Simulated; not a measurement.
**Gradients around a point defect in ZnS with Se replacing S**

Defect: Se replacing S, neutral cell, 24 atoms; a supercell of ZnS (space group P6_3mc) built from a COD entry, with the ions relaxed around the defect (PBE).

```cif
data_Zn12SeS11
_symmetry_space_group_name_H-M 'P31m'
_symmetry_Int_Tables_number 157
_cell_length_a 6.6211
_cell_length_b 6.6211
_cell_length_c 12.5200
_cell_angle_alpha 90.000
_cell_angle_beta 90.000
_cell_angle_gamma 120.000
loop_
_atom_site_label
_atom_site_type_symbol
_atom_site_symmetry_multiplicity
_atom_site_Wyckoff_symbol
_atom_site_fract_x
_atom_site_fract_y
_atom_site_fract_z
Zn1 Zn 3 c 0.6653 0.6653 0.9993
Zn4 Zn 3 c 0.6550 0.6550 0.5029
Zn7 Zn 1 a 0.0000 0.0000 0.2429
Zn8 Zn 2 b 0.3333 0.6667 0.2495
Zn10 Zn 3 c 0.0000 0.6676 0.7509
S13 S 3 c 0.6646 0.6646 0.1856
S16 S 3 c 0.6651 0.6651 0.6890
Se Se 1 a 0.0000 0.0000 0.4375
S20 S 2 b 0.3333 0.6667 0.4370
S22 S 3 c 0.0000 0.6678 0.9377
```

One atom of each set is listed.

The numbers come from a DFT calculation (PBE, plane waves and PAW, scalar-relativistic, 420 eV cutoff, Γ-centred 3×3×2 k-points, Fermi–Dirac smearing 0.01 eV).

C_Q = eQV_zz/h, which is 24.18 MHz for Q = 1 b and V_zz = 10²¹ V/m²; η = (V_xx − V_yy)/V_zz.

Moments used: Q(67Zn) = 122.0 mb; Q(33S) = -69.40 mb. A dash for C_Q marks nuclei without such a moment.

The last gradient column comes from a run on the pure host: its own cell of 8 atoms at the same lattice, PBE, 10×10×3 k-points, ions relaxed with PBE. Small differences can come from the two k-meshes.

Problem. List the sites by distance from the defect with their parameters.

Solution. The run is not spin-polarised.

```json
{"site": "Se", "atoms alike": "1", "distance (Å)": "0.00", "V_zz (10²¹ V/m²)": "1.15", "η": "0.00", "C_Q (MHz)": "–", "V_zz (η) in the pure host": "S 0.18 (0.00)"}
{"site": "Zn4", "atoms alike": "3", "distance (Å)": "2.43", "V_zz (10²¹ V/m²)": "0.74", "η": "0.29", "C_Q (MHz)": "2.19", "V_zz (η) in the pure host": "0.15 (0.00)"}
{"site": "Zn7", "atoms alike": "1", "distance (Å)": "2.44", "V_zz (10²¹ V/m²)": "0.61", "η": "0.00", "C_Q (MHz)": "1.81", "V_zz (η) in the pure host": "-0.007 (0.00)"}
{"site": "S20", "atoms alike": "2", "distance (Å)": "3.82", "V_zz (10²¹ V/m²)": "1.05", "η": "0.00", "C_Q (MHz)": "-1.76", "V_zz (η) in the pure host": "0.18 (0.00)"}
{"site": "S16", "atoms alike": "3", "distance (Å)": "3.85", "V_zz (10²¹ V/m²)": "0.51", "η": "0.59", "C_Q (MHz)": "-0.856", "V_zz (η) in the pure host": "0.11 (0.00)"}
{"site": "S13", "atoms alike": "3", "distance (Å)": "3.86", "V_zz (10²¹ V/m²)": "0.42", "η": "0.86", "C_Q (MHz)": "-0.705", "V_zz (η) in the pure host": "0.11 (0.00)"}
{"site": "Zn8", "atoms alike": "2", "distance (Å)": "4.49", "V_zz (10²¹ V/m²)": "-0.009", "η": "0.00", "C_Q (MHz)": "-0.026", "V_zz (η) in the pure host": "-0.007 (0.00)"}
{"site": "Zn10", "atoms alike": "3", "distance (Å)": "4.50", "V_zz (10²¹ V/m²)": "-0.15", "η": "0.14", "C_Q (MHz)": "-0.449", "V_zz (η) in the pure host": "-0.007 (0.00)"}
{"site": "Zn1", "atoms alike": "3", "distance (Å)": "5.92", "V_zz (10²¹ V/m²)": "-0.17", "η": "0.58", "C_Q (MHz)": "-0.487", "V_zz (η) in the pure host": "0.15 (0.00)"}
{"site": "S22", "atoms alike": "3", "distance (Å)": "6.63", "V_zz (10²¹ V/m²)": "-0.13", "η": "0.12", "C_Q (MHz)": "0.216", "V_zz (η) in the pure host": "0.18 (0.00)"}
```

Against the pure host, among the host's own atoms, the gradient tensor moves most on S20 at 3.82 Å, by 0.86 along its most changed direction (V_zz from 0.18 to 1.05); on S22, the farthest listed (6.63 Å), it moves by 0.17. On Zn4, S16, S13, Zn1 and S22 the largest value lies along another axis than in the host, so the two V_zz can't be compared directly.

The impurity has 4 Zn at 2.43–2.44 Å.

The defect repeats with the cell of 24 atoms, so it feels its images. S20, Zn8 and S22 lie about as near to a second image as to the first, so V_zz and η there (zeros too) aren't those beside a lone defect. The relaxation keeps the site symmetry 3m of the start, so the impurity can move only along its axis; a start off the site could end lower. Where η is near 1 the sign of V_zz means little.

Cost: of two timed runs behind this (inputs of 8 to 24 atoms), the shorter took 65 s of wall time and the longer 2.5 min, on one thread of Arm Neoverse N1 or Arm Neoverse V1. Launch command: `dft run input.yaml --threads 1 --pin off --max-ram 3072MiB --backend cpu --events-out ev --progress --plain --runs-dir out`. The machines were shared, so the times are rough. The program was a development build.
